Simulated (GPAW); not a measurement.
BPb12Cl3 in GPAW: the effect of molecule lifted by (A)

BPb12Cl3, a slab with vacuum:

```
Pb B Cl
1.0
     6.98565    0.00000    0.00000
    -3.49282    6.04975    0.00000
     0.00000    0.00000   26.32876
Pb B Cl
12 1 3
Cartesian
  1.7464 1.0083 7.5100
  0.0000 4.0332 7.5100
  5.2392 1.0083 7.5100
  3.4928 4.0332 7.5100
  3.4928 2.0166 10.3619
  1.7464 5.0415 10.3619
  0.0000 2.0166 10.3619
  -1.7464 5.0415 10.3619
  -1.7464 3.0249 13.2138
  0.0000 0.0000 13.2138
  1.7464 3.0249 13.2138
  3.4928 0.0000 13.2138
  2.0634 0.5034 17.0688
  2.0634 0.5034 18.8188
  0.6339 1.0067 16.1938
  3.4928 0.0000 16.1938
```

The cell isn't the ideal one: BCl3 (upright) over a top site of the (1 1 1) slab of Pb, cut from the database cell, not relaxed.

Alike in all runs:

```yaml
Program: GPAW 26.7.0
Task: single point
Functional: PBE
Dispersion: D4
Potentials_or_basis: GPAW PAW data sets (gpaw-data 1.2.1)
Cutoff: 600 eV
Basis: pw
k_mesh: 3 × 3 × 1
Occupations: fermi-dirac, width 0.05 eV
Spin: no spin polarisation
```

Task: One run gave: largest force 0.18 eV/Å; work function 3.77 eV. Which molecule lifted by (A) did it use?
A. 1
B. 2.5
C. 0
D. 0.5
E. -0.4

Result: D.

| molecule lifted by (A) | largest force (eV/Å) | work function (eV) |
| --- | --- | --- |
| 0 | 0.75 | 3.54 |
| 2.5 | 0.09 | 4.04 |
| 0.5 | 0.18 | 3.77 |
| -0.4 | 2.28 | 3.43 |
| 1 | 0.09 | 3.93 |

Not every run made on this cell is shown here.

Time and hardware: 5 timed runs behind this (PBE+D4 single point; inputs of 16 atoms) took 17 to 19 min of wall time each (median 18 min), on one thread of Intel Xeon Platinum 8259CL (Skylake/Cascade Lake). The hosts were shared with other jobs, which can slow a run.
